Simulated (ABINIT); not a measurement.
# TiMo (Cmmm) in ABINIT: band structure with PBEsol

Aim: the band structure of TiMo with PBEsol.

All numbers are computed with ABINIT 10.8.3 (patched build); they aren't measurements. Logs are shortened: lines on timing, memory, paths and dates and some standing lists are left out, and cuts for length are marked. The log counts tension as positive stress, the text compression.

### Step 1. The crystal as given

It takes space group Cmmm (No. 65, orthorhombic). The conventional cell has a = 3.187 Å, b = 4.721 Å, c = 4.251 Å, α = 90.00°, β = 90.00°, γ = 90.00°. Around Mo (site symmetry mmm) lie 4 Ti at 2.66 Å and 4 Mo at 2.85 Å. Around Ti (site symmetry mmm) lie 4 Mo at 2.66 Å and 4 Ti at 2.85 Å.

The cell comes from a database or a generator and needn't be the stable form of this composition.

### Step 2. Band structure, PBEsol

Contents of run.abi:

```
# Datasets: ground state, then fixed potential
ndtset 2

# Pseudopotentials
pp_dirpath "./"
pseudos "Mo.upf, Ti.upf"

# Structure
acell 5.3819279683 5.3819279683 8.0326994735
rprim
     0.5595419815    -0.8288020095     0.0000000000
     0.5595419815     0.8288020095     0.0000000000
     0.0000000000     0.0000000000     1.0000000000
ntypat 2
znucl 42 22
natom 2
typat 1 2
xred
     0.0000000000     0.0000000000     0.0000000000
     0.5000000000     0.5000000000     0.5000000000
chkprim 0
chksymtnons 0
tolsym 1.0e-6

# Plane-wave basis
ecut 42.0

# Exchange and correlation
ixc -116133

# Bands and occupations
occopt 3
tsmear 0.05 eV

# SCF cycle
nstep 100

# Output
iomode 3
prtwf 0
prteig 0
prtebands 0
enunit 1
prtden1 1

# Dataset 1
kptopt1 1
ngkpt1 10 10 6
nshiftk1 1
shiftk1 0.0 0.0 0.0
nband1 17
tolvrs1 1.0e-10

# Dataset 2: bands along G-X-S-R-A-Z-G-Y-X1-A1-T-Y
iscf2 -2
getden2 1
nband2 23
nbdbuf2 4
tolwfr2 1.0e-11
kptopt2 -11
ndivsm2 5
prteig2 1
kptbounds2
     0.0000000000     0.0000000000     0.0000000000
     0.3639472297     0.3639472297     0.0000000000
     0.0000000000     0.5000000000     0.0000000000
     0.0000000000     0.5000000000     0.5000000000
     0.3639472297     0.3639472297     0.5000000000
     0.0000000000     0.0000000000     0.5000000000
     0.0000000000     0.0000000000     0.0000000000
    -0.5000000000     0.5000000000     0.0000000000
    -0.3639472297     0.6360527703     0.0000000000
    -0.3639472297     0.6360527703     0.5000000000
    -0.5000000000     0.5000000000     0.5000000000
    -0.5000000000     0.5000000000     0.0000000000
```

Potentials or basis: PseudoDojo NC SR PBEsol v0.4.1 standard.

Launch:

```
> abinit run.abi > log 2>&1
```

run.abo:

```text
.Version 10.8.3 of ABINIT
 DATASET    1 : space group Cm m m (# 65); Bravais oC (1-face-center ortho.)
================================================================================
 Values of the parameters that define the memory need for DATASET  1.
     intxc =       0    ionmov =       0      iscf =       7    lmnmax =       6
     lnmax =       6     mgfft =      48  mpssoang =       3    mqgrid =    3001
     natom =       2  nloc_mem =       1    nspden =       1   nspinor =       1
    nsppol =       1      nsym =       8    n1xccc =    2501    ntypat =       2
    occopt =       3   xclevel =       2
       mpw =        2827          nfft =       49152          nkpt =         124
================================================================================
================================================================================

 DATASET    2 : space group Cm m m (# 65); Bravais oC (1-face-center ortho.)
================================================================================
 Values of the parameters that define the memory need for DATASET  2.
     intxc =       0    ionmov =       0      iscf =      -2    lmnmax =       6
     lnmax =       6     mgfft =      48  mpssoang =       3    mqgrid =    3001
     natom =       2  nloc_mem =       1    nspden =       1   nspinor =       1
    nsppol =       1      nsym =       8    n1xccc =    2501    ntypat =       2
    occopt =       3   xclevel =       2
       mpw =        2834          nfft =       49152          nkpt =          91
================================================================================
================================================================================

--------------------------------------------------------------------------------
------------- Echo of variables that govern the present computation ------------
--------------------------------------------------------------------------------
 -outvars: echo values of preprocessed input variables --------
            acell      5.3819279683E+00  5.3819279683E+00  8.0326994735E+00 Bohr
              amu      9.59400000E+01  4.78800000E+01
          chkprim           0
      chksymtnons           0
             ecut      4.20000000E+01 Hartree
           enunit           1
           getden1          0
           getden2          1
             iscf1          7
             iscf2         -2
                       outvar_i_n : Printing only first  50 k-points.
              ixc     -116133
           jdtset        1    2
                       outvar_i_n : Printing only first  50 k-points.
[... 993 lines left out ...]

 Integrated electronic density in atomic spheres:
 ------------------------------------------------
 Atom  Sphere_radius  Integrated_density
    1        2.00000         10.54895910
    2        2.00000          9.56605322
================================================================================

 ----iterations are completed or convergence reached----

 Mean square residual over all n,k,spin=   49.420E-13; max=  99.925E-13
 reduced coordinates (array xred) for    2 atoms
       0.000000000000      0.000000000000      0.000000000000
       0.500000000000      0.500000000000      0.500000000000

 cartesian coordinates (angstrom) at end:
    1      0.00000000000000     0.00000000000000     0.00000000000000
    2      1.59357199881344    -0.00000000000000     2.12536075026249
 length scales=  5.381927968300  5.381927968300  8.032699473500 bohr
              =  2.847993629614  2.847993629614  4.250721500525 angstroms
 Eigenvalues (   eV  ) for nkpt=  91  k points:
 kpt#   1, nband= 23, wtk=  1.00000, kpt=  0.0000  0.0000  0.0000 (reduced coord)
 -46.92206  -42.78940  -21.23573  -20.74124  -20.57993  -18.94134  -18.93523  -18.88944
   7.00353    9.52985   11.59935   12.86805   13.31835   14.40389   15.66977   15.70642
  16.03723   16.24638   16.34511   18.79111   25.15828   25.73891   29.17245
 kpt#   2, nband= 23, wtk=  1.00000, kpt=  0.0280  0.0280  0.0000 (reduced coord)
 -46.92034  -42.78832  -21.22967  -20.74978  -20.58605  -18.94950  -18.93966  -18.89350
   7.06664    9.58804   11.58287   12.86779   13.35058   14.38580   15.63471   15.72169
  15.87670   16.21975   16.36274   18.98877   25.12168   25.78325   29.24440
 kpt#   3, nband= 23, wtk=  1.00000, kpt=  0.0560  0.0560  0.0000 (reduced coord)
 -46.91531  -42.78514  -21.21192  -20.77454  -20.60427  -18.97304  -18.95252  -18.90556
   7.25295    9.75888   11.53769   12.86716   13.44685   14.33541   15.49662   15.50369
  15.76647   16.17161   16.41386   19.48177   25.01643   25.89041   29.45782
 kpt#   4, nband= 23, wtk=  1.00000, kpt=  0.0840  0.0840  0.0000 (reduced coord)
 -46.90728  -42.78003  -21.18382  -20.81306  -20.63422  -19.00932  -18.97261  -18.92528
   7.55353   10.03093   11.47539   12.86526   13.60580   14.26343   15.04482   15.23968
  15.83778   16.15518   16.49319   20.12787   24.85557   25.98704   28.64907
 kpt#   5, nband= 23, wtk=  1.00000, kpt=  0.1120  0.1120  0.0000 (reduced coord)
[... 333 lines left out ...]
   9.52321   10.00480   10.56869   11.94333   13.38719   15.81618   16.84130   17.02444
  17.11923   17.84661   18.16785   22.05275   22.53022   23.46422   23.95817
 kpt#  89, nband= 23, wtk=  1.00000, kpt= -0.5000  0.5000  0.1429 (reduced coord)
 -46.78077  -42.68539  -21.44253  -21.04887  -20.99786  -19.43676  -19.14865  -18.94216
   9.36906    9.88199   10.30493   11.68765   13.81519   16.20521   17.07326   17.27792
  17.60638   17.71658   17.89886   22.19736   22.73817   23.24291   23.41056
 kpt#  90, nband= 23, wtk=  1.00000, kpt= -0.5000  0.5000  0.0714 (reduced coord)
 -46.78112  -42.68475  -21.44530  -21.05406  -21.01255  -19.43306  -19.14156  -18.92303
   9.26794    9.80550   10.14090   11.53148   14.16285   16.47454   17.04458   17.17792
  17.56206   17.93190   18.25464   22.27608   22.69436   22.96078   23.31289
 kpt#  91, nband= 23, wtk=  1.00000, kpt= -0.5000  0.5000  0.0000 (reduced coord)
 -46.78124  -42.68453  -21.44629  -21.05591  -21.01774  -19.43175  -19.13904  -18.91626
   9.23280    9.77958   10.08541   11.47898   14.30601   16.57129   17.00767   17.03485
  17.66003   17.94318   18.46994   22.30082   22.47611   23.15251   23.16978

== END DATASET(S) ==============================================================
================================================================================

 -outvars: echo values of variables after computation  --------
            acell      5.3819279683E+00  5.3819279683E+00  8.0326994735E+00 Bohr
           etotal1    -1.2958338849E+02
            fcart1    -0.0000000000E+00 -0.0000000000E+00 -0.0000000000E+00
                      -0.0000000000E+00 -0.0000000000E+00 -0.0000000000E+00
            rprim      5.5954198150E-01 -8.2880200950E-01  0.0000000000E+00
                       5.5954198150E-01  8.2880200950E-01  0.0000000000E+00
                       0.0000000000E+00  0.0000000000E+00  1.0000000000E+00
           strten1     2.1995474773E-04  2.5492677219E-04  1.8563900067E-04
                       0.0000000000E+00  0.0000000000E+00  0.0000000000E+00
           xangst      0.0000000000E+00  0.0000000000E+00  0.0000000000E+00
                       1.5935719988E+00 -2.7057689543E-17  2.1253607503E+00
             xred      0.0000000000E+00  0.0000000000E+00  0.0000000000E+00
                       5.0000000000E-01  5.0000000000E-01  5.0000000000E-01
 Calculation completed.
```

Run time: 6.1 min. Hardware: 1 thread of Arm Neoverse V1, shared host; peak memory 0.15 GiB.

Results:

| Quantity | Value |
| --- | --- |
| Free energy | -3526.1436 eV |
| Pressure | -6.5 GPa |
| Band gap on the k mesh | none (metal or under the smearing width) |
| Valence electrons inside the program's atomic spheres | Mo 10.55; Ti 9.57 |

Stress tensor (GPa, compression positive):
```
-6.47  0.00  0.00
 0.00 -7.50  0.00
 0.00  0.00 -5.46
```

Levels at the corners of the path, in eV from the Fermi level:
| point | band 9 | band 10 | band 11 | band 12 | band 13 | band 14 | band 15 | band 16 | band 17 | band 18 |
| --- | --- | --- | --- | --- | --- | --- | --- | --- | --- | --- |
| Γ | -6.31 | -3.79 | -1.72 | -0.45 | 0.00 | 1.09 | 2.35 | 2.39 | 2.72 | 2.93 |
| X | -2.88 | -2.75 | -2.39 | -1.76 | -0.55 | 2.05 | 2.83 | 3.38 | 3.48 | 3.56 |
| S | -3.22 | -1.88 | -1.79 | -1.34 | -0.25 | 0.11 | 1.69 | 2.44 | 3.08 | 3.32 |
| R | -3.79 | -3.71 | -1.80 | -1.18 | 1.55 | 2.03 | 2.66 | 2.69 | 3.20 | 3.23 |
| A | -2.46 | -1.89 | -1.76 | -1.47 | -1.08 | -0.60 | 3.08 | 3.15 | 3.17 | 3.29 |
| Z | -4.49 | -3.78 | -1.25 | -0.36 | 0.36 | 0.87 | 1.24 | 1.56 | 2.13 | 2.16 |
| Γ | -6.31 | -3.79 | -1.72 | -0.45 | 0.00 | 1.09 | 2.35 | 2.39 | 2.72 | 2.93 |
| Y | -4.08 | -3.54 | -3.23 | -1.84 | 0.99 | 3.25 | 3.69 | 3.72 | 4.34 | 4.63 |
| X1 | -2.88 | -2.75 | -2.39 | -1.76 | -0.55 | 2.05 | 2.83 | 3.38 | 3.48 | 3.56 |
| A1 | -2.46 | -1.89 | -1.76 | -1.47 | -1.08 | -0.60 | 3.08 | 3.15 | 3.17 | 3.29 |
| T | -3.23 | -2.75 | -1.55 | -1.14 | 0.10 | 1.13 | 1.29 | 1.95 | 4.03 | 4.28 |
| Y | -4.08 | -3.54 | -3.23 | -1.84 | 0.99 | 3.25 | 3.69 | 3.72 | 4.34 | 4.63 |
